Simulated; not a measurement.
# GeF4: computed properties

These are results of DFT PBE, scalar-relativistic, plane waves, PAW, not measurements.

Plane waves to 420 eV, a k mesh through Γ of 6×6×6 on the computed 5-atom cell and Gaussian smearing (0.02 eV); no spin polarisation.

The structure is relaxed at this level of theory with its symmetry kept, and needn't be the ground state of this composition.

Space group I-43m (No. 217), cubic, a = 5.831 Å. Around Ge lie 4 F at 1.71 Å; F is surrounded by 1 Ge at 1.71 Å.

```json
{"Volume per atom": "19.82 Å³", "Formation energy from the elements' standard states (uncorrected)": "-2.344 eV/atom", "Kohn–Sham band gap": "5.69 eV, indirect from H to Γ", "Orbital (Löwdin) character of the top 1 eV of the valence band": "F 2p 99 %", "Orbital (Löwdin) character of the lowest 1 eV of the conduction band": "Ge 4s 55 %, F 2p 31 %", "Electron masses at the edge by direction of the standard setting (m_e; one valley, along these axes only; no spin-orbit coupling)": "x: 0.89; y: 0.89; z: 0.89", "Hole masses at the edge by direction of the standard setting (m_e; one valley, along these axes only; no spin-orbit coupling)": "x: 9.5, 5.1, 5.1; y: 9.5, 5.1, 5.1; z: 9.5, 5.1, 5.1", "Electronic dielectric constant xx, yy, zz (independent particles)": "1.9, 1.9, 1.9", "Bader charge by site (e)": "Ge (1 in the cell) 2.61, F (4 in the cell) -0.65"}
```

The cell holds layers, chains or molecules and no dispersion correction was added, so their binding is poorly described.

It was relaxed from a cell as deposited in COD. Kohn–Sham gaps at this level usually fall short of measured ones. Löwdin shares on free-atom orbitals overweight diffuse shells in the empty bands.

Timing: 3 of the runs behind this (inputs of 5 atoms) took 8 to 62 s of wall time each, on one thread of Arm Neoverse V2. Among them: PBE cell relaxation, 8 s; PBE single point, 60 s. Launch command: `dft run input.yaml --threads 1 --pin off --max-ram 2560MiB --backend cpu --events-out ev --progress --plain --runs-dir out`. The times give a sense of scale, and aren't a controlled comparison. The hosts were shared, and the program was a development build.
